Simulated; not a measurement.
## Ga under changes of volume

One of the cells (18.191 Å³/atom); the others are scaled copies at fixed shape and fractional positions:

```
Ga
1.0
     2.77842    0.00000    0.00000
     0.00000    3.28161    0.00000
    -1.34343    0.00000    3.99027
Ga
2
Direct
  0.13460 0.75000 0.77017
  0.86540 0.25000 0.22983
```

This isn't the form of Ga at room conditions, which is orthorhombic.

```yaml
Program: an electronic-structure code
Functional: r2SCAN
Potentials_or_basis: all-electron LAPW, scalar-relativistic
Cutoff: 251 eV (chosen from the basis error)
Basis_error_allowed: 0.001 eV/atom
k_mesh: 10 × 8 × 7
Occupations: fermi-dirac, width 0.05 eV
Spin: no spin polarisation
```

```csv
volume (Å³/atom),energy over the lowest point (meV/atom),pressure (GPa),largest force (eV/Å)
17.100,13.36,4.2,0.078
17.463,5.64,2.6,0.068
17.827,1.30,1.2,0.060
18.191,0.00,-0.1,0.054
18.555,?,?,?
18.919,5.43,-2.3,0.043
19.283,11.59,-3.2,0.038
```

Problem. What does the run at 18.555 Å³/atom give?

Solution. Energy over the lowest point 1.46 meV/atom; pressure -1.2 GPa; largest force 0.049 eV/Å.

Worked out: A Birch-Murnaghan fit of order 3 (a polynomial in V^(-2/3)) to the other rows has its minimum at 18.17 Å³/atom with B0 = V·E''(V) = 61 GPa and B' = 4.3 at fixed shape and positions, which overstates the stiffness. It gives 1.48 meV/atom at 18.555 Å³/atom, against the run's 1.46, and -dE/dV = -1.2 GPa, against -1.2.

Energies are extrapolated to zero smearing.

Time and hardware: 7 timed runs behind this (r2SCAN single point; inputs of 2 atoms) needed 27 to 30 s of wall time each (median 28 s), on one thread of AMD EPYC 7R43 (Zen 3). Launch command: `dft run input.yaml --threads 1 --pin off --max-ram 3072MiB --backend cpu --events-out ev --progress --plain --runs-dir out`. The hosts were shared with other jobs. The program was a development build.
